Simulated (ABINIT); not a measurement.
TaC:

```
Ta C
1.0
     0.00000    2.22300    2.22300
     2.22300    0.00000    2.22300
     2.22300    2.22300    0.00000
Ta C
1 1
Cartesian
  0.0000 0.0000 0.0000
  2.2230 2.2230 2.2230
```

Base run:

```yaml
Program: ABINIT 10.8.3 (patched build)
Functional: LDA-PZ
Potentials_or_basis: JTH PAW LDA v2.0
Cutoff: 544 eV
k_mesh: 10 × 10 × 10
Occupations: fermi-dirac, width 0.05 eV
Spin: no spin polarisation
```

Its results: band gap on the k mesh none (metal or under the smearing width); pressure -7.9 GPa.

After a change of settings the same cell gave: band gap on the k mesh none (metal or under the smearing width); pressure 6.4 GPa. Which change was it?
A. functional from LDA-PZ to LDA; k mesh from 10 × 10 × 10 to 4 × 4 × 4
B. functional from LDA-PZ to PBE; potentials or basis from JTH PAW LDA v2.0 to PseudoDojo NC SR PBE v0.4.1 standard; cutoff from 544 eV to 1116 eV
C. functional from LDA-PZ to LDA; k mesh from 10 × 10 × 10 to 6 × 6 × 6
D. functional from LDA-PZ to LDA

B.

Caveats: spin-orbit coupling is left out, which moves the levels of the heavy elements.

Wall-clock times with 2 atoms in the input: LDA single point (2 runs), 3.6 to 4.6 s each; LDA band structure, 24 s; LDA-PZ band structure, 27 s; PBE band structure, 74 s. They ran on one thread of Arm Neoverse V2. The times give a sense of scale, and aren't a controlled comparison. The hosts were shared with other jobs.
